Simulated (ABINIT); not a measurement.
The system is NbC (Niobocarbide).

```xyz
2
Lattice="0.0000 2.2346 2.2346 2.2346 0.0000 2.2346 2.2346 2.2346 0.0000" Properties=species:S:1:pos:R:3 pbc="T T T"
Nb    0.0000    0.0000    0.0000
C     2.2346    2.2346    2.2346
```

Base run:

```yaml
Program: ABINIT 10.8.3 (patched build)
Functional: LDA
Potentials_or_basis: PseudoDojo NC SR LDA v0.4 stringent
Cutoff: 1116 eV
k_mesh: 10 × 10 × 10
Occupations: fermi-dirac, width 0.05 eV
Spin: no spin polarisation
```

Its results: band gap on the k mesh none (metal or under the smearing width); pressure -8.7 GPa.

**Question.** After a change of settings the same cell gave: band gap on the k mesh none (metal or under the smearing width); pressure -9.5 GPa. Which change was it?
A. potentials or basis from PseudoDojo NC SR LDA v0.4 stringent to JTH PAW LDA v2.0; cutoff from 1116 eV to 544 eV; k mesh from 10 × 10 × 10 to 8 × 8 × 8
B. functional from LDA to PBE; potentials or basis from PseudoDojo NC SR LDA v0.4 stringent to SG15 NC PBE v1.2
C. functional from LDA to PBE; potentials or basis from PseudoDojo NC SR LDA v0.4 stringent to JTH PAW PBE v2.0; cutoff from 1116 eV to 544 eV
D. functional from LDA to PBE; potentials or basis from PseudoDojo NC SR LDA v0.4 stringent to PseudoDojo NC SR PBE v0.5 standard

**Answer.** A.

Wall time of the runs with 2 atoms in the input: LDA single point, 9.4 s; PBE band structure (3 runs), 34 to 79 s each; LDA band structure, 1.7 min. They ran on one thread of Arm Neoverse V1. Launch command: `abinit run.abi > log 2>&1`. This isn't a like-for-like benchmark. The hosts were shared with other jobs.
